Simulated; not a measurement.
Theory: DFT PBE, scalar-relativistic, plane waves, PAW, and for the lanthanide a 4f-in-core norm-conserving potential. All cells share a 690 eV cutoff and Γ-centred k meshes spaced at most about 0.3 Å⁻¹ (about 0.25 or finer for metals, 2π included). No spin polarisation.

Temperature and zero-point effects are left out.

Question: Which of these relaxed structures of TmMg is the lowest in energy?
A.

```
Tm Mg
1.0
     3.35978    0.00000    0.00000
    -1.67989    2.90966    0.00000
     0.00000    0.00000   11.01811
Tm Mg
2 2
Direct
  0.33333 0.66667 0.12807
  0.66667 0.33333 0.87194
  0.66667 0.33333 0.38187
  0.33333 0.66667 0.61813
```

B.

```
Tm Mg
1.0
     0.00000    3.76265    3.76265
     3.76265    0.00000    3.76265
     3.76265    3.76265    0.00000
Tm Mg
2 2
Direct
  0.75000 0.75000 0.75000
  0.50000 0.50000 0.50000
  0.00000 0.00000 0.00000
  0.25000 0.25000 0.25000
```

Answer: A. The other, B, lies 36 meV/atom higher. Forms: A P-3m1; B NaTl (B32) type, Fd-3m. Counting all near atoms (those within 1.25 times the shortest distance at each site; a plus sign parts nearer from farther groups): A has Tm 12, Mg 12; B has Tm 8+6, Mg 8+6. Both come from invented guesses. The lowest form computed isn't among them: it has the caesium chloride type, space group Pm-3m (No. 221), 26.1 Å³/atom, is reached from a cell as deposited in COD and lies 95 meV/atom below the best shown. Even the lowest of the cells shown lies +0.03 eV/atom against the elements.

Cells relaxed within their symmetry can be saddle points. Some types were kept out of the candidates beforehand, so the set may lack a known form.

The lanthanide is trivalent by construction, without f bands, f moments or other valences. The reference runs of the other elements, and any phases without the lanthanide, used 420 eV, which shifts energies against them by under 10 meV/atom. The lanthanide's reference is the lowest of its hcp, dhcp and fcc cells.
